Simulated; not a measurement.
Runs of the program on BiPt. It takes space group P6_3/mmc (No. 194, hexagonal). Conventional cell: a = 4.315 Å, b = 4.315 Å, c = 5.490 Å, α = 90.00°, β = 90.00°, γ = 120.00°. Bi (site symmetry -6m2) is surrounded by 6 Pt at 2.84 Å. Pt (site symmetry -3m) is surrounded by 2 Pt at 2.75 Å and 6 Bi at 2.84 Å.

```tsv
task	level	cutoff (eV)	basis error allowed	pressure (GPa)
band structure	LDA	257	0.002 eV/atom	-0.2
band structure	r2SCAN	257	0.002 eV/atom	(a)
single point	PBEsol	277	0.001 eV/atom	2.6
band structure	PBEsol	257	0.002 eV/atom	2.6
```

Alike in all rows: potentials or basis all-electron LAPW, scalar-relativistic; no spin polarisation; cell as given; k mesh 7 × 7 × 5; smearing fermi-dirac 0.05 eV.

Estimate the missing entries.

(a) 5.1.

Not every run made on this cell is shown here.

Time and hardware: 4 timed runs behind this (inputs of 4 atoms) needed 25 s to 1.8 min of wall time each, on 2 threads of Arm Neoverse V2 or Intel Xeon at 2.5 GHz (Skylake/Cascade Lake). The hosts were shared, and the program was a development build.
